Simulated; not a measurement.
**Energy landscape near a GaN structure**

Theory: DFT PBEsol, scalar-relativistic, plane waves, PAW.

Settings: cutoff 420 eV, Γ-centred mesh 12×12×6 on the computed 4-atom cell, Gaussian smearing of 0.02 eV; no spin polarisation.

Reference cell:

```
Ga N
1.0
     3.18000    0.00000    0.00000
    -1.59000    2.75396    0.00000
     0.00000    0.00000    5.16600
Ga N
2 2
Direct
  0.33333 0.66667 0.00000
  0.66667 0.33333 0.50000
  0.33333 0.66667 0.37500
  0.66667 0.33333 0.87500
```

Each variant moves atoms of this cell by the vectors given, if any (Å), and then applies a symmetric strain (tensor components, Cartesian axes). The reference cell isn't relaxed at this level. Energies are per atom at zero smearing, counted from the lowest variant. Pressure is positive in compression.

1. strain (xx yy zz yz xz xy, %) 2.11 2.11 8.11 0.00 0.00 0.00; moves: Ga1 (0.000, 0.000, -0.250); Ga2 (0.000, 0.000, -0.250); N3 (0.000, 0.000, 0.250); N4 (0.000, 0.000, 0.250)
2. strain (xx yy zz yz xz xy, %) 6.21 6.21 0.21 0.00 0.00 0.00; moves: Ga1 (0.000, 0.000, -0.150); Ga2 (0.000, 0.000, -0.150); N3 (0.000, 0.000, 0.150); N4 (0.000, 0.000, 0.150)
3. strain (xx yy zz yz xz xy, %) 4.86 4.86 3.36 0.00 0.00 0.00; moves: Ga1 (0.000, 0.000, 0.150); Ga2 (0.000, 0.000, 0.150); N3 (0.000, 0.000, -0.150); N4 (0.000, 0.000, -0.150)
4. strain (xx yy zz yz xz xy, %) -0.40 -1.28 -0.66 0.34 -0.12 -0.19; moves: Ga1 (-0.003, -0.039, -0.024); Ga2 (0.028, 0.013, -0.029); N3 (0.013, -0.046, 0.018); N4 (-0.038, 0.072, 0.035)
5. strain (xx yy zz yz xz xy, %) 2.16 3.00 2.33 -0.02 -0.49 -0.08; moves: Ga1 (-0.023, 0.192, -0.103); Ga2 (-0.150, -0.007, 0.223); N3 (0.096, -0.117, -0.272); N4 (0.077, -0.067, 0.152)

| result | ΔE (meV/atom) | P (GPa) | largest force (eV/Å) | gap on mesh (eV) |
| --- | --- | --- | --- | --- |
| A | 0.0 | 6.89 | 1.75 | 1.98 |
| B | 643.2 | 1.76 | 6.85 | 0.02 |
| C | 458.1 | -4.04 | 6.41 | 0.84 |
| D | 233.0 | -5.10 | 0.45 | 1.34 |
| E | 158.3 | -16.77 | 1.03 | 0.63 |

Question: Which variant gave which result?

Answer: A is 4, B is 5, C is 3, D is 1, E is 2.

Run times: 5 timed runs behind this (PBEsol single point; inputs of 4 atoms) needed 11 to 66 s of wall time each (median 11 s), on one thread (processor not recorded). Launch command: `dft run input.yaml --threads 1 --pin off --max-ram 1331MiB --backend cpu --events-out ev --progress --plain --runs-dir out`. The program was a development build.
